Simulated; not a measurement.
Crystal: MnTlCl3.

```
Tl Mn Cl
1.0
     5.06927    0.00000    0.00000
     0.00000    5.06927    0.00000
     0.00000    0.00000    5.06927
Tl Mn Cl
1 1 3
Direct
  0.00000 0.00000 0.00000
  0.50000 0.50000 0.50000
  0.50000 0.00000 0.50000
  0.50000 0.50000 0.00000
  0.00000 0.50000 0.50000
```

The cell comes from a database or a generator and needn't be the stable form of this composition.

Alike in all runs: program unnamed; functional PBE; potentials or basis built-in PAW; cutoff 420 eV (not typed: the program's choice for these potentials); k mesh 5 × 5 × 5; occupations fermi-dirac, width 0.05 eV.

The same cell was started in several ways:

| start | free energy over the lowest (meV/atom) | net moment (μB) | site or absolute moments (μB) | gap |
| --- | --- | --- | --- | --- |
| no spin polarisation | 601.2 | - | - | none (metal or under the smearing width) |
| collinear spin, ferromagnetic start of up to 4 μB | 0.0 | 5.00 | Tl +0.00; Mn +4.39; Cl +0.07 | 1.40 eV |
| collinear spin, random start of up to 2.39 μB | 0.0 | -5.00 | Tl -0.00; Mn -4.39; Cl -0.07 | 1.40 eV |

Allowing spin polarisation gains 601 meV/atom. A still lower state may exist.

Caveats: odd divisions of the mesh miss points on the zone boundary, where band edges often lie, so the gap on the mesh can be too wide (some runs); spin-orbit coupling is left out, which as a rule narrows the gap of such compounds by several tenths of an eV (some runs); a cell with one magnetic atom can't hold antiferromagnetic order, which such compounds often take (some runs); an odd number of electrons without spin polarisation forces a metal (some runs); a magnetic or distorted state may lie lower (some runs); semilocal functionals often make such compounds metallic where correlation or magnetic order opens a gap, which also shifts bond lengths (some runs).

Timing: 3 timed runs behind this (PBE single point; inputs of 5 atoms) took 1.8 to 4.5 s of wall time each, on 2 threads of Arm Neoverse V2. Launch command: `dft run input.yaml --threads 2 --pin off --max-ram 5632MiB --backend cpu --events-out ev --progress --plain --runs-dir out`. The hosts were shared with other jobs. The program was a development build.
